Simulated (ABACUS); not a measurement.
**SbAs under changes of volume**

One of the cells (25.347 Å³/atom); the others are scaled copies at fixed shape and fractional positions:

```
Sb As
1.0
     2.01275    1.16206    3.61233
    -2.01275    1.16206    3.61233
     0.00000   -2.32412    3.61233
Sb As
1 1
Direct
  0.50000 0.50000 0.50000
  0.00000 0.00000 0.00000
```

Measurements of this composition are mostly on another form, of space group No. 160.

```yaml
Program: ABACUS 3.10.1
Functional: PBE
Potentials_or_basis: PseudoDojo NC SR 0.4.1 PBE standard
Cutoff: 1361 eV
Density_cutoff: 5442 eV
Basis: DZP LCAO (the cutoffs set its grid)
k_mesh: 8 × 8 × 8
Occupations: fermi-dirac, width 0.05 eV
Spin: no spin polarisation
```

```csv
volume (Å³/atom),energy over the lowest point (meV/atom),pressure (GPa)
23.826,19.22,4.5
24.333,7.85,2.8
24.840,1.59,1.2
25.347,0.00,-0.1
25.854,2.38,-1.3
26.361,8.41,-2.4
26.868,?,?
```

What does the run at 26.868 Å³/atom give?

Energy over the lowest point 17.62 meV/atom; pressure -3.3 GPa.

Worked out: A Birch-Murnaghan fit of order 3 (a polynomial in V^(-2/3)) to the other rows has its minimum at 25.29 Å³/atom with B0 = V·E''(V) = 65 GPa and B' = 5.0 at fixed shape and positions, which overstates the stiffness. It gives 17.61 meV/atom at 26.868 Å³/atom, against the run's 17.62, and -dE/dV = -3.4 GPa, against -3.3.

Energies are extrapolated to zero smearing.

Caveats: the atomic orbitals were generated for these runs and aren't a published set; the basis of atomic orbitals isn't converged, which shifts pressures, moduli and gaps.

Cost: 7 timed runs behind this (PBE equation of state; inputs of 2 atoms) took 4.5 to 6.6 s of wall time each (median 5.1 s), on 4 MPI ranks of Intel Xeon Platinum 8488C (Sapphire Rapids). Launch command: `OMP_NUM_THREADS=1 mpirun -np 4 abacus > log`. The hosts were shared with other jobs.
